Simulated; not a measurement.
Runs of the program on TaCuN2. The structure is trigonal, space group R-3m (No. 166). Conventional cell: a = 3.136 Å, b = 3.136 Å, c = 17.438 Å, α = 90.00°, β = 90.00°, γ = 120.00°. Ta (site symmetry -3m) has 6 N at 1.99 Å as nearest neighbours. Cu (site symmetry -3m) is surrounded by 2 N at 2.08 Å. N (site symmetry 3m) is surrounded by 3 Ta at 1.99 Å and 1 Cu at 2.08 Å.

```tsv
level	k mesh	cutoff (eV)	smearing	level	run kind	points for each segment of the path	gap on the mesh (eV)	largest force (eV/Å)
HSE06	6 × 6 × 6	420	fixed	hse06	scf	-	2.06	6.57
PBE0	6 × 6 × 6	420	fixed	pbe0	scf	-	2.74	6.62
PBE0	8 × 8 × 8	420	fermi-dirac 0.05 eV	-	-	4	2.74	6.61
r2SCAN	10 × 10 × 10	500	fixed	r2scan	scf	-	1.33	(a)
HSE06	8 × 8 × 8	420	fermi-dirac 0.05 eV	-	-	4	2.06	6.57
```

Alike in all rows: task band structure; potentials or basis built-in PAW; no spin polarisation; cell as given.

Q: Estimate the missing entries.

A: (a) 6.71.

Caveats: spin-orbit coupling is left out, which moves the levels of the heavy elements; the PAW data sets come from PBE, with cores solved anew for the run's functional, which leaves a small shift of forces and pressure; forces of over 1 eV/Å show positions far from the minimum, so gaps and moduli don't describe the material at rest; the k mesh misses the band edges, so the gap on the mesh is wider than the one along the path (some runs).

A k mesh can miss the band edges, and the runs leave out spin-orbit coupling on Ta.

Not every run made on this cell is shown here.

Wall times with 4 atoms in the input: r2SCAN band structure, 7.8 s on 2 threads; HSE06 band structure (2 runs), 64 s to 3.5 min each on one NVIDIA H100 GPU, with 2 threads; PBE0 band structure (2 runs), 53 s to 3.7 min each on one NVIDIA H100 GPU, with 2 threads. They ran on 2 threads of AMD EPYC 7R13 (Zen 3), plus one NVIDIA H100 GPU for 4 of the runs. This isn't a like-for-like benchmark. The hosts were shared, so the times are rough. The program was a development build.
